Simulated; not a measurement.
SiS2: course of a relaxation

Method: DFT r2SCAN, scalar-relativistic, plane waves, PAW. (500 eV cutoff, 8×8×8 k-mesh, Gaussian smearing of 0.02 eV, no spin polarisation)

What was changed: relaxed at 40 GPa.

Other phases may be more stable at this pressure.

Command:

```bash
dft run input.yaml --threads 1 --pin off --max-ram 2560MiB --backend cpu --events-out ev --progress --plain --runs-dir out
```

Input:

```yaml
crystal:
  lattice:
    - [-2.2697804467, 2.2697804467, 4.360993979]
    - [2.2697804467, -2.2697804467, 4.360993979]
    - [2.2697804467, 2.2697804467, -4.360993979]
  atoms:
    - { symbol: Si, position: [0.0, 0.0, 0.0] }
    - { symbol: Si, position: [0.75, 0.25, 0.5] }
    - { symbol: S, position: [0.375, 0.4046261996, 0.5296261996] }
    - { symbol: S, position: [0.5953738004, 0.125, -0.0296261996] }
    - { symbol: S, position: [0.875, 0.8453738004, 0.4703738004] }
    - { symbol: S, position: [0.1546261996, 0.625, 1.0296261996] }
basis:
  ecutwfc: 500
kpoints:
  mp_grid: { grid: [8, 8, 8] }
hamiltonian:
  xc: r2scan
scf:
  occupations: { method: gaussian, width: 0.02 }
output:
  forces: true
  stress: true
  eigenvalues: true
relax:
  adjacent_minimum: "off"
  f_tol: 0.008
  max_steps: 50
  cell: { stress_tol: 0.08, p_target: 40.0 }
```

F is the free energy. Steps run on the plane waves of an earlier cell, but the last one, and at times one on the way, on a freshly chosen basis, so a repeated geometry can differ a little in energy. The relaxation lowers the enthalpy F + PV at the target pressure, so F itself can rise.

At step 2 F + PV rises: a step can overshoot before the optimiser corrects it.

Steps:

```
step F − F(1) (eV) largest force component (eV/Å) V (Å³/atom) P (GPa)
   1         0.0000                           1.134       14.978    36.34
   2         3.1307                           0.889       13.046    55.46
   3         0.2171                           0.798       14.756    30.44
   4         0.8581                           0.043       14.249    39.86
   5         0.8525                           0.002       14.252    40.01
   6         0.8514                           0.002       14.253    40.01
   7         0.8519                           0.002       14.253    40.01
```

Relaxed structure:

```cif
data_structure
_symmetry_space_group_name_H-M 'P 1'
_symmetry_Int_Tables_number 1
_cell_length_a 5.3446
_cell_length_b 5.3446
_cell_length_c 5.3446
_cell_angle_alpha 130.809
_cell_angle_beta 130.809
_cell_angle_gamma 72.117
_cell_volume 85.52
loop_
_atom_site_label
_atom_site_type_symbol
_atom_site_fract_x
_atom_site_fract_y
_atom_site_fract_z
_atom_site_occupancy
Si1 Si 0.00000 0.00000 0.00000 1
Si2 Si 0.75000 0.25000 0.50000 1
S1 S 0.37500 0.42228 0.54728 1
S2 S 0.57772 0.12500 0.95272 1
S3 S 0.87500 0.82772 0.45272 1
S4 S 0.17228 0.62500 0.04728 1
```

The structure is tetragonal, space group I-42d (No. 122). The conventional cell has a = 4.449 Å, b = 4.449 Å, c = 8.641 Å, α = 90.00°, β = 90.00°, γ = 90.00°. Around Si (site symmetry -4) lie 4 S at 2.04 Å. S (site symmetry 2) has 2 Si at 2.04 Å as nearest neighbours.

The run converged. The run took 2.8 min on 1 thread of Arm Neoverse V2, on a shared host, peak memory 0.63 GiB.